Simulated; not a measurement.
The calculation used DFT PBE, scalar-relativistic, plane waves, PAW. Settings: cutoff 420 eV, Γ-centred meshes spaced at most about 0.3 Å⁻¹, and about 0.25 Å⁻¹ or finer for metals (2π included), Gaussian smearing. No spin polarisation in the final relaxations.

All energies are static (0 K, no zero-point motion). Lower structures may exist.

Question: Order these relaxed structures of ScRu2 by energy, lowest first, with the energy over the lowest of them.
A.

```xyz
12
Lattice="5.1315 0.0000 0.0000 -2.5657 4.4440 0.0000 0.0000 0.0000 8.6241" Properties=species:S:1:pos:R:3 pbc="T T T"
Sc    0.0000    2.9627    3.7263
Sc    2.5657    1.4813    4.8978
Sc    2.5657    1.4813    8.0383
Sc    0.0000    2.9627    0.5858
Ru    0.0000    1.5287    6.4681
Ru   -1.2419    3.6797    6.4681
Ru    1.3239    0.7643    2.1560
Ru    2.5657    2.9153    2.1560
Ru    1.2419    3.6797    6.4681
Ru    0.0000    0.0000    0.0000
Ru    3.8076    0.7643    2.1560
Ru    0.0000    0.0000    4.3121
```

B.

```xyz
3
Lattice="2.3959 -1.5089 0.0000 2.3959 1.5089 0.0000 -1.9726 0.0000 6.5211" Properties=species:S:1:pos:R:3 pbc="T T T"
Sc    2.3959    0.0000    0.0000
Ru   -0.1538    0.0000    2.2376
Ru    2.9731    0.0000    4.2834
```

C.

```xyz
3
Lattice="4.6605 0.0000 0.0000 -2.3302 4.0361 0.0000 0.0000 0.0000 2.6659" Properties=species:S:1:pos:R:3 pbc="T T T"
Sc    0.0000    0.0000    0.0000
Ru    2.3302    1.3454    0.0000
Ru    0.0000    2.6907    0.0000
```

Answer: A (0 meV/atom), B (430 meV/atom), C (944 meV/atom). Forms: A hexagonal Laves (C14) type, P6_3/mmc; B C2/m; C P6/mmm. Counting all near atoms (those within 1.25 times the shortest distance at each site; a plus sign parts nearer from farther groups): A has Sc 16, Ru 6+6; B has Sc 12, Ru 12; C has Sc 8, Ru 8.

The P6_3/mmc cell at 16.4 Å³/atom was relaxed from a Materials Project cell. Cells relaxed within their symmetry can be saddle points. Some structure types and database cells were kept out of the candidates from the start, so a known form may be missing.

Timing: 3 of the runs behind this (PBE cell relaxation; inputs of 3 to 12 atoms) took 46 s to 7.2 min of wall time each, on one thread of Intel Xeon Platinum 8488C (Sapphire Rapids). Launch command: `dft run input.yaml --threads 1 --pin off --max-ram 2560MiB --backend cpu --events-out ev --progress --plain --runs-dir out`. The hosts were shared, so the times are rough. The program was a development build.
